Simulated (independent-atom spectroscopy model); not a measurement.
# MnSb₂O₆: X-ray fluorescence

Material: MnSb₂O₆, density 5.984 g/cm³ (from a cell in the Crystallography Open Database). Simulated primary fluorescence of a thick homogeneous sample (Sherman equation, xraylib cascade cross sections); no secondary enhancement or detector response. Only a fixed set of main lines is modelled (Kα, Kβ; from Sc Lℓ, Lη, Lα, Lβ1-4,6,15, Lγ1-3; from Gd Mα and Mβ, which are rough), and Siegbahn partners within 80 eV are merged at their weighted mean. Lines under 1 keV or 0.3 % are left out.

Conditions: 15 keV photons, incidence 30°, take-off 60° from the surface.

| energy (keV) | assignment | relative intensity | depth (μm) |
| --- | --- | --- | --- |
| 3.188 | Sb Lℓ | 1.6 | 2.8 |
| 3.437 | Sb Lη | 0.75 | 3.3 |
| 3.604 | Sb Lα1,2 | 55.9 | 3.7 |
| 3.844 | Sb Lβ1 | 33.6 | 4.2 |
| 3.915 | Sb Lβ3,4 | 22.5 | 4.4 |
| 3.980 | Sb Lβ6 | 0.53 | 4.5 |
| 4.101 | Sb Lβ2,15 | 9.2 | 4.8 |
| 4.349 | Sb Lγ1 | 2.5 | 2.4 |
| 4.600 | Sb Lγ2,3 | 2.2 | 2.1 |
| 5.895 | Mn Kα1,2 | 100.0 | 3.3 |
| 6.490 | Mn Kβ1,3 | 16.5 | 4.0 |

The depth is the 1/e sampling depth of each line in this geometry.

Q: How do the shares of the listed intensity compare with the atomic fractions?

A: Sb: 52.5 % of the intensity, 22.2 % of the atoms; Mn: 47.5 % of the intensity, 11.1 % of the atoms. Excitation, fluorescence yield and absorption in the matrix differ from line to line. No peak is listed for O (not excited, outside the range or under the cut).
